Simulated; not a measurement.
**K₂S₂O₇, one structure, two calculations**

Cell: a Materials Project structure (computed, not necessarily an observed phase), taken as it stands.

```cif
data_K2S2O7
_symmetry_space_group_name_H-M 'C2/c'
_symmetry_Int_Tables_number 15
_cell_length_a 12.2482
_cell_length_b 7.2723
_cell_length_c 7.2622
_cell_angle_alpha 90.000
_cell_angle_beta 93.919
_cell_angle_gamma 90.000
loop_
_atom_site_label
_atom_site_type_symbol
_atom_site_symmetry_multiplicity
_atom_site_Wyckoff_symbol
_atom_site_fract_x
_atom_site_fract_y
_atom_site_fract_z
K K 8 f 0.3531 0.1470 0.1419
S S 8 f 0.3968 0.3203 0.6379
O9 O 8 f 0.1688 0.9744 0.9257
O11 O 8 f 0.6528 0.7930 0.2267
O14 O 8 f 0.4427 0.7875 0.9946
O15 O 4 e 0.5000 0.5742 0.2500
```

One atom of each set is listed; the run and its k-mesh use a cell of 22 atoms with edges of 7.12, 7.12, 7.26 Å.

First run. All values are calculated (DFT, PBE, plane waves and PAW, scalar-relativistic, 420 eV cutoff, Γ-centred 4×4×3 k-points, Fermi–Dirac smearing 0.02 eV), not measured.

| site | V_zz (10²¹ V/m²) | η |
| --- | --- | --- |
| K | 1.27 | 0.81 |
| S | 7.44 | 0.10 |
| O9 | 12.09 | 0.28 |
| O11 | 12.20 | 0.18 |
| O14 | 12.32 | 0.22 |
| O15 | 16.55 | 0.77 |

Second run. The same atoms and settings, except that the functional is r2SCAN and the cutoff is 500 eV.

(1) What does the second run give?

## Answers

(1) 

| site | V_zz | η | change of V_zz |
| --- | --- | --- | --- |
| K | 1.31 | 0.83 | +0.04 |
| S | 8.04 | 0.11 | +0.60 |
| O9 | 12.47 | 0.27 | +0.38 |
| O11 | 12.63 | 0.19 | +0.43 |
| O14 | 12.73 | 0.22 | +0.41 |
| O15 | 17.03 | 0.78 | +0.48 |

The largest change of V_zz is on S, from 7.44 to 8.04. In per cent, |V_zz| changes by +3 on K, +8 on S, +3 to +4 on O (all sites that start above 0.5).

For the first run: At this cell the PBE pressure is 6 GPa, so with PBE the cell would grow if it were relaxed. The entry's cell may itself be off. The largest force is 1.1 eV/Å, so the atoms aren't at the calculated equilibrium and relaxing them would move these values.
For the second run: The largest force is 0.4 eV/Å, so the atoms aren't at the calculated equilibrium and relaxing them would move these values.

Timing: of two timed runs behind this (inputs of 22 atoms), the shorter took 54 s of wall time and the longer 1.8 min, on one thread of Arm Neoverse V1. Launch command: `dft run input.yaml --threads 1 --pin off --max-ram 2560MiB --backend cpu --events-out ev --progress --plain --runs-dir out`. The hosts were shared, and the program was a development build.
